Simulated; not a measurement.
A plane-wave DFT run (scalar-relativistic PAW potentials unless the input names others): input and command.

```yaml
crystal:
  lattice:
    - [0.0, -5.6432814777, 4.0782742132]
    - [-5.6432814777, 0.0, -4.0782742132]
    - [5.6432814777, 0.0, -4.0782742132]
  atoms:
    - { symbol: Ti, position: [0.25, 0.0, 0.75] }
    - { symbol: Ti, position: [0.75, 0.25, 0.0] }
    - { symbol: Ti, position: [0.25, 0.25, 0.5] }
    - { symbol: Ti, position: [0.25, 0.75, 0.0] }
    - { symbol: Ti, position: [0.75, 0.0, 0.25] }
    - { symbol: Ti, position: [0.75, 0.5, 0.75] }
    - { symbol: Ti, position: [0.25, 0.5, 0.25] }
    - { symbol: Ti, position: [0.75, 0.75, 0.5] }
    - { symbol: Al, position: [0.0, 0.0, 0.0] }
    - { symbol: Al, position: [0.5, 0.25, 0.25] }
    - { symbol: Al, position: [0.0, 0.25, 0.75] }
    - { symbol: Al, position: [0.0, 0.75, 0.25] }
    - { symbol: Al, position: [0.5, 0.0, 0.5] }
    - { symbol: Al, position: [0.5, 0.5, 0.0] }
    - { symbol: Al, position: [0.0, 0.5, 0.5] }
    - { symbol: Al, position: [0.5, 0.75, 0.75] }
basis:
  ecutwfc: "20 eV"
  xc_grid: 2
kpoints:
  mp_grid: { grid: [5, 5, 5], shift: [0.0, 0.0, 0.0] }
hamiltonian:
  xc: pbe
scf:
  occupations: { method: gaussian, width: 0.1 }
  max_iter: 100
output:
  forces: true
  eigenvalues: true
  stress: true
```

```bash
dft run input.yaml --threads 4 --pin off --max-ram 10240MiB --backend cpu --events-out ev --progress --plain --runs-dir out
```

**Question.** What is wrong with this input?

**Answer.** The program refuses it, because of a cutoff far too low (basis.ecutwfc: 420 → "20 eV"). With the sound run's settings it is accepted.

Abridged log:
```
Error: inconsistent input (basis.ecutwfc, kpoints): the smallest per-k basis holds n_pw = 47 plane waves (k-point 13, counted from 0 among those solved) but the deck needs at least 61 band(s) per channel, and no run solves more bands than the smallest per-k basis has plane waves; raise basis.ecutwfc until the smallest per-k basis, which caps the automatic band count, holds at least 61 plane waves
```